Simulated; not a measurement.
# LiCNO: what symmetry allows forces and stress to be

```
Li C N O
1.0
     1.64399    0.94916    4.76205
    -1.64399    0.94916    4.76205
     0.00000   -1.89831    4.76205
Li C N O
1 1 1 1
Direct
  0.00526 0.00526 0.00526
  0.49746 0.49746 0.49746
  0.41396 0.41396 0.41396
  0.59122 0.59122 0.56752
```

Theory: DFT PBEsol, scalar-relativistic, plane waves, PAW.

Settings: cutoff 420 eV, Γ-centred mesh 9×9×9 on the computed 4-atom cell, Gaussian smearing of 0.02 eV; no spin polarisation.

This distorted cell has space group Cm, with 2 operations.

Q: Without a calculation: in which directions can each atom feel a force?

A: A force must be left unchanged by every operation that keeps its atom in place, so it lies in the space that those operations leave fixed. Atoms that the group maps onto each other feel forces of one size.
| atom | site symmetry | operations at the site | equivalent to atom | allowed force (Cartesian) |
| --- | --- | --- | --- | --- |
| Li1 | m | 2 | 1 | in the plane normal to (1.00, 0.00, 0.00) |
| C2 | m | 2 | 2 | in the plane normal to (1.00, 0.00, 0.00) |
| N3 | m | 2 | 3 | in the plane normal to (1.00, 0.00, 0.00) |
| O4 | m | 2 | 4 | in the plane normal to (1.00, 0.00, 0.00) |

That leaves 8 independent force components of 12, tied by 2 conditions that the forces sum to zero, so 6 remain. A relaxation in this cell that keeps the symmetry moves the atoms in these directions alone.

Q: And the stress tensor?

A: It must be invariant under the point group, which leaves 4 independent components: xz, xy vanish.

Q: Do the computed values obey this?

A: Yes. Forces (eV/Å):
```
Li1  0.000  0.007  0.076
C2   0.000  0.278  0.371
N3   0.000 -0.124  0.146
O4   0.000 -0.161 -0.592
```

Stress (GPa, compression positive, xx yy zz yz xz xy): -1.16 -1.45 -4.23 0.03 0.00 0.00. The program imposes the same operations on density, forces and stress, so this confirms the analysis and is no independent test of the calculation.

The PBEsol single point behind this (4 atoms in its input) took 8.2 s of wall time on one thread (processor not recorded). The command was `dft run input.yaml --threads 1 --pin off --max-ram 1331MiB --backend cpu --events-out ev --progress --plain --runs-dir out`. The program was a development build.
